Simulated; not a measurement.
## YVO4: O-17 NMR of the central transition

Cell: an entry of the Crystallography Open Database (COD), its atoms then relaxed with PBE in this cell.

```cif
data_YVO4
_symmetry_space_group_name_H-M 'I4_1/amd:1'
_symmetry_Int_Tables_number 141
_cell_length_a 7.1000
_cell_length_b 7.1000
_cell_length_c 6.2700
_cell_angle_alpha 90.000
_cell_angle_beta 90.000
_cell_angle_gamma 90.000
loop_
_atom_site_label
_atom_site_type_symbol
_atom_site_symmetry_multiplicity
_atom_site_Wyckoff_symbol
_atom_site_fract_x
_atom_site_fract_y
_atom_site_fract_z
Y Y 4 a 0.0000 0.0000 0.0000
V V 4 b 0.0000 0.0000 0.5000
O O 16 h 0.0000 0.1855 0.3258
```

One atom of each set is listed; the run and its k-mesh use a cell of 12 atoms with edges of 5.92, 5.92, 5.92 Å.

Method: Kohn–Sham DFT, PBE, plane waves and PAW, scalar-relativistic, 420 eV cutoff, Γ-centred 5×5×5 k-points, Fermi–Dirac smearing 0.02 eV.

O-17 has I = 5/2 and Q = -25.58 mb (Pyykkö 2018); at 14.1 T its Larmor frequency is ν₀ = 81.4 MHz. Only the quadrupole interaction is simulated: positions count from each site's isotropic chemical shift, and J coupling is left out, as are shift anisotropy and dipolar coupling, which fast spinning averages.

(1) Give C_Q, η, the quadrupolar product P_Q = |C_Q|(1 + η²/3)^½, the second-order isotropic shift and the breadth of the pattern (fast magic-angle spinning) for each O site.

## Answers

(1) 

| site | first shell | C_Q (MHz) | η | P_Q (MHz) | δ_QIS (ppm) | breadth (kHz) |
| --- | --- | --- | --- | --- | --- | --- |
| O | 1 V at 1.71 Å; also 2 Y at 2.28–2.43 Å | -1.08 | 1.00 | 1.24 | -1.40 | 0.249 |

δ_QIS = −(ν_Q²/30ν₀²)[I(I+1) − 3/4](1 + η²/3) × 10⁶ ppm with ν_Q = 3|C_Q|/[2I(2I−1)]; it falls as 1/B₀² in ppm, and the breadth as 1/B₀ in kHz.

The database positions were far from equilibrium, so the relaxed structure may not be the compound's real one.

Time and hardware: the run behind this (12 atoms in its input) took 66 s (wall time) on one thread of Intel Xeon Platinum 8175M (Skylake/Cascade Lake), with a peak memory of 0.65 GiB. Command: `dft run input.yaml --threads 1 --pin off --max-ram 2560MiB --backend cpu --events-out ev --progress --plain --runs-dir out`. The host was shared with other jobs. The program was a development build.
